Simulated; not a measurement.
Input and command of a plane-wave DFT calculation:

```yaml
crystal:
  lattice:
    - [0.0, 2.0643051271, 2.0643051271]
    - [2.0643051271, 0.0, 2.0643051271]
    - [2.0643051271, 2.0643051271, 0.0]
  atoms:
    - { symbol: Mg, position: [0.0, 0.0, 0.0] }
    - { symbol: O, position: [0.5, 0.5, 0.5] }
basis:
  ecutwfc: 420
kpoints:
  mp_grid: { grid: [10, 10, 10] }
hamiltonian:
  xc: pbesol
scf:
  occupations: { method: fixed }
output:
  forces: true
  stress: true
  eigenvalues: true
  write_density: true
  write_potential: true
  elf: true
  volumetric_format: npy
relax:
  adjacent_minimum: "off"
  f_tol: 0.001
  max_steps: 60
  cell: { stress_tol: 0.02, p_target: 22.0 }
```

```bash
dft run input.yaml --threads 1 --pin off --max-ram 3072MiB --backend cpu --events-out ev --progress --plain --runs-dir out
```

Processor: Intel(R) Xeon(R) Platinum 8488C (Sapphire Rapids), 1 thread, on a host shared with other jobs.

**Question.** How long does it run, and how much memory does it take?

**Answer.** About 3.8 s on 1 thread of Intel(R) Xeon(R) Platinum 8488C (Sapphire Rapids), on a shared host, peak memory 0.34 GiB. It solves 12 bands at 47 k points (the mesh reduced by the symmetry that the task leaves, which can be less than the crystal's) with about 331 plane waves (on the last cell), in 34 SCF iterations over 7 ionic steps.
